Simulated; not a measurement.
One input, then a changed one: LiBr

First run: DFT, LDA, all-electron PAW with datasets made for the crystal, scalar-relativistic.

Command: `dft run input.yaml --threads 1 --pin off --max-ram 2048MiB --backend cpu --events-out ev --progress --plain --runs-dir out` It took 3.9 s on 1 thread of Arm Neoverse V1, on a shared host, peak memory 0.35 GiB.

```yaml
crystal:
  lattice:
    - [0.0, 2.75065, 2.75065]
    - [2.75065, 0.0, 2.75065]
    - [2.75065, 2.75065, 0.0]
  atoms:
    - { symbol: Li, position: [-0.015, -0.015, 0.015] }
    - { symbol: Br, position: [0.515, 0.515, 0.485] }
kpoints:
  mp_grid: { grid: [7, 7, 7] }
scf:
  occupations: { method: fermi_dirac, width: 0.03 }
hamiltonian:
  xc: lda
  pseudopotentials: { kind: all_electron, datasets: crystal }
output:
  forces: true
  stress: true
  eigenvalues: true
  efg: { contact_densities: true }
```

The cell is entry 9008664 of the Crystallography Open Database, unrelaxed.

This run: one bond, the shortest of the undistorted cell, set to 2.586 Å.

It converges in 6 SCF iterations at a pressure of -2.58 GPa, largest force 0.085 eV/Å.

A second input differs as follows:

```diff
   occupations: { method: fermi_dirac, width: 0.03 }
+  max_iter: 80
 hamiltonian:
-  xc: lda
+  xc: pbe96
   pseudopotentials: { kind: all_electron, datasets: crystal }
```

Task: What is wrong with it, and what does the program do?

Result: The change was made to test an unknown functional. The run is refused before any iteration. The log ends:
```
Error: YAML parse error: error: line 15 column 7: hamiltonian.xc: unknown variant `pbe96`, expected one of `lda`, `lda-pw`, `pw92`, `pbe`, `pbesol`, `rpbe`, `revpbe`, `blyp`, `pbe0`, `revpbe0`, `b3lyp`, `b3lyp5`, `hse06`, `wpbeh`, `hiss`, `lc_wpbe`, `cam_b3lyp`, `hf`, `r2scan`, `r2scanh`, `r2scan0`, `r2scan50`
  --> <input>:15:7
   |
13 |   max_iter: 80
14 | hamiltonian:
15 |   xc: pbe96
   |       ^ hamiltonian.xc: unknown variant `pbe96`, expected one of `lda`, `lda-pw`, `pw92`, `pbe`, `pbesol`, `rpbe`, `revpbe`, `blyp`, `pbe0`, `revpbe0`, `b3lyp`, `b3lyp5`, `hse06`, `wpbeh`, `hiss`, `lc_wpbe`, `cam_b3lyp`, `hf`, `r2scan`, `r2scanh`, `r2scan0`, `r2scan50`
16 |   pseudopotentials: { kind: all_electron, datasets: crystal }
17 | output:
   |
```
